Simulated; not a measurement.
**TiSi: the effect of Hubbard term**

TiSi:

```
Ti Si
1.0
     3.79895    0.00000    0.00000
     0.00000    1.80670    2.13948
     0.00000   -1.80670    2.13948
Ti Si
1 1
Direct
  0.00000 0.04484 0.04484
  0.50000 0.55666 0.55666
```

The cell comes from a database or a generator and needn't be the stable form of this composition.

Alike in all runs:

- Program: an electronic-structure code
- Task: density of states
- Functional: PBEsol
- Potentials or basis: all-electron LAPW, scalar-relativistic
- Cutoff: 237 eV (chosen from the basis error)
- Basis error allowed: 0.001 eV/atom
- k mesh: 7 × 10 × 10
- Occupations: fermi-dirac, width 0.05 eV
- Spin: no spin polarisation

| Hubbard term | pressure (GPa) | largest force (eV/Å) |
| --- | --- | --- |
| none | -4.5 | 0.04 |
| Ti d U = 2 eV | -1.8 | 0.05 |
| Ti d U = 4 eV | 2.3 | 0.06 |
| Ti d U = 6 eV | ? | ? |
| Ti d U = 8 eV | 18.0 | 0.12 |

Task: What does the run with Hubbard term Ti d U = 6 eV give?

Result: Pressure 8.1 GPa; largest force 0.09 eV/Å.

Worked out: A parabola through the other rows of the pressure, of slope 3.87 GPa per eV there, gives 9.2 GPa, against the run's 8.1. A parabola through the other rows of the largest force, of slope 0.0144 eV/Å per eV there, gives 0.09 eV/Å, against the run's 0.09.

Caveats: U is the effective U less J, on atomic orbitals that reach past the spheres (some runs); U without spin polarisation on a metal has little footing (some runs); the U is typed as a test and isn't derived for this compound (some runs).

Cost: 5 timed runs behind this (inputs of 2 atoms) needed 43 to 79 s of wall time each (median 62 s), on one thread of Intel Xeon at 2.5 GHz (Skylake/Cascade Lake). Launch command: `dft run input.yaml --threads 1 --pin off --max-ram 3072MiB --backend cpu --events-out ev --progress --plain --runs-dir out`. The hosts were shared, so the times are rough. The program was a development build.
